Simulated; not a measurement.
All numbers below come from DFT PBE, scalar-relativistic, plane waves, PAW. Settings: cutoff 420 eV, Γ-centred meshes no coarser than 0.19 Å⁻¹ for metals and 0.3 Å⁻¹ for insulators (2π included), Gaussian smearing.

Temperature and zero-point effects are left out. The comparison covers the computed candidates alone. For metals, differences of a few meV/atom aren't resolved. No run is spin-polarised.

4 distinct structures were compared, and only named types are asked about.

Question: Which is lower for Na₃P, the Na3As or the A15 structure, and by how much?

Answer: The Na3As structure, by 73 meV/atom. It takes 23.6 Å³/atom against 21.7.

Question: Which is lower for Na₃P, the A15 or the Cu3Au (L1_2) structure, and by how much?

Answer: The A15 structure, by 159 meV/atom. It takes 21.7 Å³/atom against 22.8.

Question: Which is lower for Na₃P, the Cu3Au (L1_2) or the Na3As structure, and by how much?

Answer: The Na3As structure, by 232 meV/atom. It takes 23.6 Å³/atom against 22.8.

Time and hardware: 7 of the runs behind this (PBE cell relaxation; inputs of 4 to 8 atoms) took 14 s to 2.8 min of wall time each (median 49 s), on 1 to 4 threads of various AMD EPYC, Arm Neoverse and Intel Xeon processors (where recorded). Some hosts were shared with other jobs. The program was a development build.
